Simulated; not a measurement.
# SnSb: an axial (c/a) deformation path

The task here is to estimate one member of a computed series from the others.

Program: an electronic-structure code. Level of theory: DFT PBEsol, scalar-relativistic, plane waves, PAW. These are calculated values, not measurements.

**Starting point**

The structure is trigonal, space group R-3m (No. 166). The conventional cell has a = 4.307 Å, b = 4.307 Å, c = 10.721 Å, α = 90.00°, β = 90.00°, γ = 120.00°. Around Sn (site symmetry -3m) lie 6 Sb at 3.06 Å. Sb (site symmetry -3m) has 6 Sn at 3.06 Å as nearest neighbours.

Structure file:

```cif
data_structure
_symmetry_space_group_name_H-M 'R-3m:H'
_symmetry_Int_Tables_number 166
_cell_length_a 4.3068
_cell_length_b 4.3068
_cell_length_c 10.7212
_cell_angle_alpha 90.000
_cell_angle_beta 90.000
_cell_angle_gamma 120.000
_cell_volume 172.22
loop_
_atom_site_label
_atom_site_type_symbol
_atom_site_symmetry_multiplicity
_atom_site_Wyckoff_symbol
_atom_site_fract_x
_atom_site_fract_y
_atom_site_fract_z
_atom_site_occupancy
Sn1 Sn 3 a 0.00000 0.00000 0.00000 1
Sb1 Sb 3 b 0.66667 0.33333 0.83333 1
```

The cell is taken as given, not relaxed at this level.

The first run:

At fixed volume and fractional coordinates, lengths along (0.000, 0.000, 1.000) are scaled against those across it; ρ is that ratio over its starting value.

input.yaml

```yaml
crystal:
  lattice:
    - [2.2732884356, 1.3124836902, 3.206784864]
    - [-2.2732884356, 1.3124836902, 3.206784864]
    - [0.0, -2.6249673804, 3.206784864]
  atoms:
    - { symbol: Sn, position: [0.0, 0.0, 0.0] }
    - { symbol: Sb, position: [0.5, 0.5, 0.5] }
basis:
  ecutwfc: 420
kpoints:
  mp_grid: { grid: [15, 15, 15] }
hamiltonian:
  xc: pbesol
scf:
  occupations: { method: gaussian, width: 0.15 }
output:
  forces: true
  stress: true
  eigenvalues: true
```

Among the steps run: Point ρ = 0.850; At ρ = 1.200; ρ = 0.920; At ρ = 1.100.

One of the session's tables, all rows but one given; the rest of the session is left out.

```
    ρ  ΔE (meV/atom)  pressure (GPa)
0.850           28.6            -1.2
0.920            7.0            -1.1
1.000            0.0            -1.0
1.100              ?               ?
1.200           77.2            -1.2
```

**Question.** Estimate the row for ρ = 1.100.

Worked estimate for «ΔE (meV/atom)». A straight line through the neighbours (1.000, 0.0) and (1.200, 77.2) gives 0.0 + (77.2 − 0.0) × (1.100 − 1.000) / (1.200 − 1.000) = 38.6; a parabola fitted to 3 rows on both sides gives 21.7.

The run gave: ΔE (meV/atom): 25.7; pressure (GPa): -1.1. In «ΔE (meV/atom)» the line misses by +12.9 and the parabola by -4.0.

Run times: 4 of the runs behind this (PBEsol single point; inputs of 2 atoms) took 21 to 25 s of wall time each, on one thread (processor not recorded). The program was a development build.
